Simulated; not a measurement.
Space group Fm-3m (No. 225). a = 5.586 Å, b = 5.586 Å, c = 5.586 Å, α = 90.00°, β = 90.00°, γ = 90.00°
```json
{"atom": "P", "site": "4a", "symmetry": "m-3m", "x": "0.0000", "y": "0.0000", "z": "0.0000"}
{"atom": "Ir", "site": "8c", "symmetry": "-43m", "x": "0.2500", "y": "0.7500", "z": "0.7500"}
```

Equation of state of this PIr2 structure (not necessarily the ground state), with shape and atoms relaxed at each volume where symmetry leaves them free. It has no gap at any of these volumes. Method: DFT PBE, scalar-relativistic, plane waves, PAW.

Settings: cutoff 420 eV, Γ-centred mesh 14×14×14 on the computed 3-atom cell, Gaussian smearing of 0.10 eV; no spin polarisation.

| V (Å³/atom) | E − E(largest V) (meV/atom) | P (GPa) |
| --- | --- | --- |
| 12.782 | 128.74 | 48.47 |
| 13.217 | 18.66 | 32.96 |
| 13.653 | -52.77 | 19.97 |
| 14.089 | -91.84 | 9.10 |
| 14.525 | -103.81 | 0.00 |
| 14.960 | -93.12 | -7.60 |
| 15.396 | -63.52 | -13.94 |
| 15.977 | 0.00 | -20.77 |

Question: Fit a third-order Birch–Murnaghan equation to E(V).

Answer: V0 = 14.52 Å³/atom, B0 = 277 GPa, B0' = 4.9.

Spin-orbit coupling is left out, which matters for the bands of heavy elements.

Wall time of the runs with 3 atoms in the input, where recorded: PBE single point (7 runs), 3.9 to 4.5 s each on one thread (processor not recorded); PBE cell relaxation, 9.8 s on 2 threads of Arm Neoverse V2. Each time covers all that its run computed. Some hosts were shared, so the times are rough. The program was a development build.
